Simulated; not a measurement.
Property card for RbH

All numbers below come from an electronic-structure code, DFT PBE, scalar-relativistic, plane waves, PAW.

Cutoff 420 eV; k points 8×8×8 on the computed 2-atom cell (Γ-centred); Gaussian smearing, width 0.02 eV; no spin polarisation.

The structure is relaxed at this level of theory with its symmetry kept.

Symmetry: Fm-3m, No. 225, cubic system. Conventional cell: a = 6.044 Å, b = 6.044 Å, c = 6.044 Å, α = 90.00°, β = 90.00°, γ = 90.00°. Around Rb (site symmetry m-3m) lie 6 H at 3.02 Å. H (site symmetry m-3m) has 6 Rb at 3.02 Å as nearest neighbours.

| Quantity | Value |
| --- | --- |
| Volume per atom | 27.60 Å³ |
| Formation energy from the elements' standard states (uncorrected) | -0.160 eV/atom |
| Kohn–Sham band gap | 2.92 eV |
| Löwdin character of the top 1 eV of the valence band | H 1s 81 %, Rb 5s 13 % |
| Bader charges (e) | Rb (1 in the cell) 0.75, H (1 in the cell) -0.75 |

Run times: 3 timed runs behind this needed 4.1 to 8.2 s of wall time each, on one thread (processor not recorded). Among them: PBE single point, 8.2 s. The program was a development build.
